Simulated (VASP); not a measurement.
# ZnO (F-43m) in VASP: equation of state

How stiff is ZnO in PBE, and what volume does it want? The cell is scaled to several volumes.

All numbers are computed with VASP 6.6.1; they aren't measurements. Logs are shortened: lines on timing, memory, paths and dates and some standing lists are left out, and cuts for length are marked.

## 1. Starting point

The structure is cubic, space group F-43m (No. 216). Conventional cell: a = 4.629 Å, b = 4.629 Å, c = 4.629 Å, α = 90.00°, β = 90.00°, γ = 90.00°. Around Zn (site symmetry -43m) lie 4 O at 2.00 Å. O (site symmetry -43m) has 4 Zn at 2.00 Å as nearest neighbours.

Measurements of this composition are mostly on another form, of space group No. 186.

## 2. Equation of state, PBE, 11.65 Å³/atom (volume scaled by 0.94)

Contents of INCAR:

```
  PREC = Accurate
  ENCUT = 520
  EDIFF = 1E-7
  ISMEAR = -1
  SIGMA = 0.05
  LREAL = False
  LASPH = True
  NELM = 100
  ALGO = Normal
  ISIF = 2
  LWAVE = False
  LCHARG = False
  GGA = PE
  NBANDS = 16
```

Contents of KPOINTS:

```
regular mesh
0
Gamma
  10 10 10
```

Contents of POSCAR:

```
ZnO
1.0
    0.0000000000      2.2672520486      2.2672520486
    2.2672520486      0.0000000000      2.2672520486
    2.2672520486      2.2672520486      0.0000000000
Zn O
1 1
Direct
    0.0000000000      0.0000000000      0.0000000000
    0.7500000000      0.7500000000      0.7500000000
```

Potentials or basis: VASP PAW PBE potentials, release 64 (Zn, O).

The run is started by

```bash
$ cat potpaw_PBE.64/Zn/POTCAR potpaw_PBE.64/O/POTCAR > POTCAR
$ mpirun -np 1 vasp_std > vasp.out
```

OUTCAR:

```text
PREC = Accurate
   ENCUT = 520
   EDIFF = 1E-7
   ISMEAR = -1
   LREAL = False
   LASPH = True
   NELM = 100
   ISIF = 2
   GGA = PE

 ion  position               nearest neighbor table
   1  0.000  0.000  0.000-   2 1.96   2 1.96   2 1.96   2 1.96
   2  0.750  0.750  0.750-   1 1.96   1 1.96   1 1.96   1 1.96

  LATTYP: Found a face centered cubic cell.
 ALAT       =     4.5345040972

  Lattice vectors:

 A1 = (   0.0000000000,   2.2672520486,   2.2672520486)
 A2 = (   2.2672520486,   0.0000000000,   2.2672520486)
 A3 = (   2.2672520486,   2.2672520486,   0.0000000000)

Analysis of symmetry for initial positions (statically):
=====================================================================
 Subroutine PRICEL returns:
 Original cell was already a primitive cell.

 Routine SETGRP: Setting up the symmetry group for a
 face centered cubic supercell.

 Subroutine GETGRP returns: Found 24 space group operations
 (whereof 24 operations were pure point group operations)
 out of a pool of 48 trial point group operations.

The static configuration has the point symmetry T_d .

Analysis of symmetry for dynamics (positions and initial velocities):
=====================================================================
 Subroutine PRICEL returns:
 Original cell was already a primitive cell.

 Routine SETGRP: Setting up the symmetry group for a
 face centered cubic supercell.

 Subroutine GETGRP returns: Found 24 space group operations
 (whereof 24 operations were pure point group operations)
 out of a pool of 48 trial point group operations.

The dynamic configuration has the point symmetry T_d .

 Subroutine INISYM returns: Found 24 space group operations
 (whereof 24 operations are pure point group operations),
 and found     1 'primitive' translations

----------------------------------------------------------------------------------------

                                     Primitive cell

  volume of cell :      23.3093

  direct lattice vectors                    reciprocal lattice vectors
     0.000000000  2.267252049  2.267252049    -0.220531282  0.220531282  0.220531282
     2.267252049  0.000000000  2.267252049     0.220531282 -0.220531282  0.220531282
     2.267252049  2.267252049  0.000000000     0.220531282  0.220531282 -0.220531282

  length of vectors
     3.206378596  3.206378596  3.206378596     0.381971384  0.381971384  0.381971384

  position of ions in fractional coordinates (direct lattice)
     0.000000000  0.000000000  0.000000000
     0.750000000  0.750000000  0.750000000

  ion indices of the primitive-cell ions
   primitive index   ion index
                 1           1
                 2           2

----------------------------------------------------------------------------------------

 KPOINTS: regular mesh

Automatic generation of k-mesh.
 Grid dimensions read from file:
 generate k-points for:   10   10   10

 Generating k-lattice:

  Cartesian coordinates                     Fractional coordinates (reciprocal lattice)
    -0.022053128  0.022053128  0.022053128     0.100000000  0.000000000  0.000000000
     0.022053128 -0.022053128  0.022053128     0.000000000  0.100000000  0.000000000
     0.022053128  0.022053128 -0.022053128     0.000000000  0.000000000  0.100000000

  Length of vectors
     0.038197138  0.038197138  0.038197138

  Shift w.r.t. Gamma in fractional coordinates (k-lattice)
     0.000000000  0.000000000  0.000000000

 Subroutine IBZKPT returns following result:
 ===========================================

 Found     47 irreducible k-points:

 Following reciprocal coordinates:
            Coordinates               Weight
  0.000000  0.000000  0.000000      1.000000
  0.100000  0.000000  0.000000      8.000000
  0.200000  0.000000  0.000000      8.000000
  0.300000  0.000000  0.000000      8.000000
  0.400000  0.000000  0.000000      8.000000
  0.500000  0.000000  0.000000      4.000000
[... 39 lines left out ...]
 -0.300000  0.400000  0.200000     24.000000
 -0.300000  0.500000  0.200000     12.000000
   k-points           NKPTS =     47   k-points in BZ     NKDIM =     47   number of bands    NBANDS=     16
   number of dos      NEDOS =    301   number of ions     NIONS =      2
   total plane-waves  NPLWV =  13824
   dimension x,y,z NGX =    24 NGY =   24 NGZ =   24
   dimension x,y,z NGXF=    48 NGYF=   48 NGZF=   48
   ions per type =               1   1
   NGX,Y,Z   is equivalent  to a cutoff of  12.44, 12.44, 12.44 a.u.
   NGXF,Y,Z  is equivalent  to a cutoff of  24.89, 24.89, 24.89 a.u.
 SYSTEM =  unknown system
   PREC   = accura    normal or accurate (medium, high low for compatibility)
   ISTART =      0    job   : 0-new  1-cont  2-samecut
   ICHARG =      2    charge: 1-file 2-atom 10-const
   ISPIN  =      1    spin polarized calculation?
   LNONCOLLINEAR =      F non collinear calculations
   LSORBIT =      F    spin-orbit coupling
   LASPH  =      T    aspherical Exc in radial PAW
   ENCUT  =  520.0 eV  38.22 Ry    6.18 a.u.   5.96  5.96  5.96*2*pi/ulx,y,z
   NELM   =    100;   NELMIN=  2; NELMDL= -5     # of ELM steps
   EDIFF  = 0.1E-06   stopping-criterion for ELM
   LREAL  =      F    real-space projection
   EDIFFG = 0.1E-05   stopping-criterion for IOM
   NSW    =      0    number of steps for IOM
   IBRION =     -1    ionic relax: 0-MD 1-quasi-New 2-CG
   NFREE  =      0    steps in history (QN), initial steepest desc. (CG)
   ISIF   =      2    stress and relaxation
   ISYM   =      2    0-nonsym 1-usesym 2-fastsym
   POTIM  = 0.5000    time-step for ionic-motion
   TEBEG  =    0.0;   TEEND  =   0.0 temperature during run
   PSTRESS=    0.0 pullay stress
   NELECT =      18.0000    total number of electrons
   NUPDOWN=      -1.0000    fix difference up-down
   EMIN   =  10.00;   EMAX   =-10.00  energy-range for DOS
   EFERMI =   0.00;   METHOD = LEGACY
   ISMEAR =    -1;   SIGMA  =   0.05  broadening in eV -4-tet -1-fermi 0-gaus
   EFERMI_NEDOS =   21; number of points for ismear=-14 and -15
   IALGO  =     38    algorithm
   IMIX   =      4    mixing-type and parameters
     AMIX     =   0.40;   BMIX     =  1.00
     AMIX_MAG =   1.60;   BMIX_MAG =  1.00
  volume/ion in A,a.u.               =      11.65        78.65
  Fermi-wavevector in a.u.,A,eV,Ry     =   1.501951  2.838276 30.692809  2.255858
  Thomas-Fermi vector in A             =   2.613255
   LORBIT       =      0    0 simple, 1 ext, 2 COOP (PROOUT), +10 PAW based schemes
   GGA     = PE    functional components
   LHFCALC =     F    Hartree Fock is set to
   AEXX    =    0.0000 exact exchange contribution
   IVDW    =     0    specifies the selected vdW correction
   LEPSILON=     F    determine dielectric tensor
   LRPA    =     F    only Hartree local field effects (RPA)
 non-spin polarized calculation
  energy-cutoff  :      520.00
  volume of cell :       23.31
 maximum number of plane-waves:       636
   NGX = 11   NGY = 11   NGZ = 11

 number of electron      18.0000018 magnetization

 Free energy of the ion-electron system (eV)
  ---------------------------------------------------
  ext. energy  EPLUGINS =         0.00000000
  ---------------------------------------------------
  free energy    TOTEN  =        -8.87583249 eV

  energy without entropy =       -8.87582812  energy(sigma->0) =       -8.87583030

 E-fermi :   1.7966     XC(G=0): -11.0324

 val. band max:        1.3937163926   @ k =   0.0000   0.0000   0.0000
 cond. band min:       2.0954533168   @ k =   0.0000   0.0000   0.0000
 fundamental gap:      0.7017369242
 Fermi energy:         1.7966386805

 k-point     1 :       0.0000    0.0000    0.0000
  band No.  band energies     occupation
      1     -16.8581      2.00000
      2      -4.4596      2.00000
      3      -4.4596      2.00000
      4      -4.4596      2.00000
      5      -3.0815      2.00000
      6      -3.0815      2.00000
[... 8 lines left out ...]
     15      22.1861      0.00000
     16      22.1861      0.00000

 k-point     2 :       0.1000    0.0000    0.0000
  band No.  band energies     occupation
      1     -16.7932      2.00000
      2      -4.5184      2.00000
      3      -4.4275      2.00000
      4      -4.4275      2.00000
      5      -3.0869      2.00000
      6      -3.0869      2.00000
[... 8 lines left out ...]
     15      21.3123      0.00000
     16      21.3123      0.00000

 k-point     3 :       0.2000    0.0000    0.0000
  band No.  band energies     occupation
      1     -16.6187      2.00000
      2      -4.6307      2.00000
      3      -4.3478      2.00000
      4      -4.3478      2.00000
      5      -3.0902      2.00000
      6      -3.0902      2.00000
[... 8 lines left out ...]
     15      20.6603      0.00000
     16      20.6603      0.00000

 k-point     4 :       0.3000    0.0000    0.0000
  band No.  band energies     occupation
      1     -16.3942      2.00000
      2      -4.6671      2.00000
      3      -4.2625      2.00000
      4      -4.2625      2.00000
      5      -3.0663      2.00000
      6      -3.0663      2.00000
[... 8 lines left out ...]
     15      20.9880      0.00000
     16      20.9880      0.00000

 k-point     5 :       0.4000    0.0000    0.0000
  band No.  band energies     occupation
      1     -16.2053      2.00000
      2      -4.5540      2.00000
      3      -4.2086      2.00000
      4      -4.2086      2.00000
      5      -3.0167      2.00000
      6      -3.0167      2.00000
[... 8 lines left out ...]
     15      21.9509      0.00000
     16      21.9509      0.00000

 k-point     6 :       0.5000    0.0000    0.0000
  band No.  band energies     occupation
      1     -16.1313      2.00000
      2      -4.4356      2.00000
      3      -4.1922      2.00000
      4      -4.1922      2.00000
      5      -2.9892      2.00000
      6      -2.9892      2.00000
[... 8 lines left out ...]
     15      22.5448      0.00000
     16      22.5448      0.00000
[... 571 lines left out ...]
 k-point    37 :       0.5000    0.3000    0.1000
  band No.  band energies     occupation
      1     -16.0672      2.00000
      2      -4.6814      2.00000
      3      -4.0234      2.00000
      4      -3.8213      2.00000
      5      -3.0838      2.00000
      6      -2.9562      2.00000
[... 8 lines left out ...]
     15      23.8419      0.00000
     16      25.1484      0.00000

 k-point    38 :      -0.4000    0.3000    0.1000
  band No.  band energies     occupation
      1     -15.9892      2.00000
      2      -4.4760      2.00000
      3      -4.0063      2.00000
      4      -3.6511      2.00000
      5      -3.0845      2.00000
      6      -2.8488      2.00000
[... 8 lines left out ...]
     15      22.8675      0.00000
     16      25.7766      0.00000

 k-point    39 :      -0.3000    0.3000    0.1000
  band No.  band energies     occupation
      1     -16.0118      2.00000
      2      -4.3781      2.00000
      3      -4.1065      2.00000
      4      -3.7371      2.00000
      5      -3.1047      2.00000
      6      -2.9671      2.00000
[... 8 lines left out ...]
     15      21.8294      0.00000
     16      25.8495      0.00000

 k-point    40 :      -0.2000    0.3000    0.1000
  band No.  band energies     occupation
      1     -16.1253      2.00000
      2      -4.5111      2.00000
      3      -4.2012      2.00000
      4      -3.9667      2.00000
      5      -3.1225      2.00000
      6      -2.9590      2.00000
[... 8 lines left out ...]
     15      21.8396      0.00000
     16      25.6306      0.00000

 [... further k-points ...]
[... 5 lines left out ...]
  --------------------------------------------------------------------------------------
  -------------------------------------------------------------------------------------
  Total        1.3303065      1.3303065      1.3303065      0.0000000     -0.0000000      0.0000000
  in kB       91.4392999     91.4392999     91.4392999      0.0000000     -0.0000000      0.0000000
  external PRESSURE =      91.4392999 kB  Pullay stress =       0.0000000 kB

 VOLUME and BASIS-vectors are now :
 -----------------------------------------------------------------------------
  energy-cutoff  :      520.00
  volume of cell :       23.31
      direct lattice vectors                 reciprocal lattice vectors
     0.000000000  2.267252049  2.267252049    -0.220531282  0.220531282  0.220531282
     2.267252049  0.000000000  2.267252049     0.220531282 -0.220531282  0.220531282
     2.267252049  2.267252049  0.000000000     0.220531282  0.220531282 -0.220531282

 POSITION                                       TOTAL-FORCE (eV/Angst)
 -----------------------------------------------------------------------------------
      0.00000      0.00000      0.00000        -0.000000     -0.000000      0.000000
      3.40088      3.40088      3.40088         0.000000      0.000000     -0.000000
 -----------------------------------------------------------------------------------
    total drift:                               -0.000003     -0.000003     -0.000003

  FREE ENERGIE OF THE ION-ELECTRON SYSTEM (eV)
  ---------------------------------------------------
  free  energy   TOTEN  =        -8.8758324896 eV

  energy  without entropy=       -8.8758281193  energy(sigma->0) =       -8.87583030
```

Wall time 8.7 s (1 thread of Intel Xeon Platinum 8559C (Emerald Rapids), shared host); peak memory 0.13 GiB.

What came out:

* Free energy: -8.8758 eV
* Pressure: 9.1 GPa
* Band gap on the k mesh: 0.70 eV, direct

## 3. Equation of state, PBE, 11.90 Å³/atom (volume scaled by 0.96)

Contents of INCAR:

```
PREC = Accurate
ENCUT = 520
EDIFF = 1E-7
ISMEAR = -1
SIGMA = 0.05
LREAL = F
LASPH = T
NELM = 80
ALGO = Normal
ISIF = 2
LWAVE = F
LCHARG = F
GGA = PE
NBANDS = 16
```

Contents of KPOINTS:

```
Automatic mesh
0
Gamma
  10 10 10
```

Contents of POSCAR:

```
ZnO
1.0
    0.0000000000      2.2832191384      2.2832191384
    2.2832191384      0.0000000000      2.2832191384
    2.2832191384      2.2832191384      0.0000000000
Zn O
1 1
Direct
    0.0000000000      0.0000000000      0.0000000000
    0.7500000000      0.7500000000      0.7500000000
```

Potentials or basis: VASP PAW PBE potentials, release 64 (Zn, O).

The run is started by

```bash
$ cat potpaw_PBE.64/Zn/POTCAR potpaw_PBE.64/O/POTCAR > POTCAR
$ mpirun -np 1 vasp_std > vasp.out
```

It took 9.2 s on 1 thread of Intel Xeon Platinum 8559C (Emerald Rapids), shared host; peak memory 0.14 GiB.

The run converged. Its results:

* Free energy: -8.8992 eV
* Pressure: 5.7 GPa
* Band gap on the k mesh: 0.67 eV, direct

## 4. Equation of state, PBE, 12.15 Å³/atom (volume scaled by 0.98)

Contents of INCAR:

```
  PREC = Accurate
  ENCUT = 520
  EDIFF = 1E-7
  ISMEAR = -1
  SIGMA = 0.05
  LREAL = False
  LASPH = True
  NELM = 60
  ALGO = Normal
  ISIF = 2
  LWAVE = False
  LCHARG = False
  GGA = PE
  NBANDS = 16
```

Contents of KPOINTS:

```
regular mesh
0
Gamma
  10 10 10
```

Contents of POSCAR:

```
ZnO
1.0
    0.0000000000      2.2989659749      2.2989659749
    2.2989659749      0.0000000000      2.2989659749
    2.2989659749      2.2989659749      0.0000000000
Zn O
1 1
Direct
    0.0000000000      0.0000000000      0.0000000000
    0.7500000000      0.7500000000      0.7500000000
```

The run is started by

```bash
$ cat potpaw_PBE.64/Zn/POTCAR potpaw_PBE.64/O/POTCAR > POTCAR
$ mpirun -np 1 vasp_std > vasp.out
```

Wall time 9 s (1 thread of Intel Xeon Platinum 8559C (Emerald Rapids), shared host); peak memory 0.14 GiB.

Results (log left out):

```yaml
Free_energy: -8.9127 eV
Pressure: 2.7 GPa
Band_gap_on_the_k_mesh: 0.64 eV, direct
```

## 5. Equation of state, PBE, 12.65 Å³/atom (volume scaled by 1.02)

Contents of INCAR:

```
SYSTEM = ZnO
  ALGO = Normal
  EDIFF = 1E-7
  ENCUT = 520
  GGA = PE
  ISIF = 2
  ISMEAR = -1
  LASPH = .TRUE.
  LCHARG = .FALSE.
  LREAL = .FALSE.
  LWAVE = .FALSE.
  NBANDS = 16
  NELM = 100
  PREC = Accurate
  SIGMA = 0.05
```

Contents of KPOINTS:

```
k-points
0
G
  10 10 10
  0 0 0
```

Contents of POSCAR:

```
ZnO
1.0
    0.0000000000      2.3298282613      2.3298282613
    2.3298282613      0.0000000000      2.3298282613
    2.3298282613      2.3298282613      0.0000000000
Zn O
1 1
Direct
    0.0000000000      0.0000000000      0.0000000000
    0.7500000000      0.7500000000      0.7500000000
```

The run is started by

```bash
$ cat potpaw_PBE.64/Zn/POTCAR potpaw_PBE.64/O/POTCAR > POTCAR
$ mpirun -np 1 vasp_std > vasp.out
```

It took 16 s on 1 thread of Intel Xeon Platinum 8559C (Emerald Rapids), shared host; peak memory 0.15 GiB.

Results (log left out):

* Free energy: -8.9136 eV
* Pressure: -2.5 GPa
* Band gap on the k mesh: 0.59 eV, direct

## 6. Equation of state, PBE, 12.89 Å³/atom (volume scaled by 1.04)

Contents of INCAR:

```
SYSTEM = ZnO
ALGO = Normal ; EDIFF = 1E-7
ENCUT = 520 ; GGA = PE
ISIF = 2 ; ISMEAR = -1
LASPH = .True. ; LCHARG = .False.
LREAL = .False. ; LWAVE = .False.
NBANDS = 16 ; NELM = 80
PREC = Accurate ; SIGMA = 0.05
```

Contents of KPOINTS:

```
k-points
0
Gamma
  10 10 10
  0 0 0
```

Contents of POSCAR:

```
ZnO
1.0
    0.0000000000      2.3449574401      2.3449574401
    2.3449574401      0.0000000000      2.3449574401
    2.3449574401      2.3449574401      0.0000000000
Zn O
1 1
Direct
    0.0000000000      0.0000000000      0.0000000000
    0.7500000000      0.7500000000      0.7500000000
```

Potentials or basis: VASP PAW PBE potentials, release 64 (Zn, O).

The run is started by

```bash
$ cat potpaw_PBE.64/Zn/POTCAR potpaw_PBE.64/O/POTCAR > POTCAR
$ mpirun -np 1 vasp_std > vasp.out
```

It took 16 s on 1 thread of Intel Xeon Platinum 8559C (Emerald Rapids), shared host; peak memory 0.16 GiB.

Results (log left out):

```
Free energy            : -8.9030 eV
Pressure               : -4.7 GPa
Band gap on the k mesh : 0.56 eV, direct
```

## 7. Equation of state, PBE, 13.14 Å³/atom (volume scaled by 1.06)

Contents of INCAR:

```
PREC = Accurate
ENCUT = 520
EDIFF = 1E-7
ISMEAR = -1
SIGMA = 0.05
LREAL = F
LASPH = T
NELM = 60
ALGO = Normal
ISIF = 2
LWAVE = F
LCHARG = F
GGA = PE
NBANDS = 16
```

Contents of KPOINTS:

```
regular mesh
0
Gamma
  10 10 10
```

Contents of POSCAR:

```
ZnO
1.0
    0.0000000000      2.3598938775      2.3598938775
    2.3598938775      0.0000000000      2.3598938775
    2.3598938775      2.3598938775      0.0000000000
Zn O
1 1
Direct
    0.0000000000      0.0000000000      0.0000000000
    0.7500000000      0.7500000000      0.7500000000
```

The run is started by

```bash
$ cat potpaw_PBE.64/Zn/POTCAR potpaw_PBE.64/O/POTCAR > POTCAR
$ mpirun -np 1 vasp_std > vasp.out
```

It took 15 s on 1 thread of Intel Xeon Platinum 8559C (Emerald Rapids), shared host; peak memory 0.16 GiB.

The run converged. Its results:

- Free energy: -8.8859 eV
- Pressure: -6.6 GPa
- Band gap on the k mesh: 0.53 eV, direct

## 8. Equation of state, PBE

This step only gathers the single runs of the series.

Results:

| Quantity | Value |
| --- | --- |
| Equilibrium volume | 12.41 Å³/atom |
| Bulk modulus | 128 GPa |
| Pressure derivative of the bulk modulus | 4.6 |

Energy against volume, from the lowest point:
```csv
volume (Å³/atom),energy (meV/atom)
11.655,20.66
11.903,8.96
12.151,2.23
12.399,0.00
12.647,1.76
12.895,7.08
13.142,15.62
```
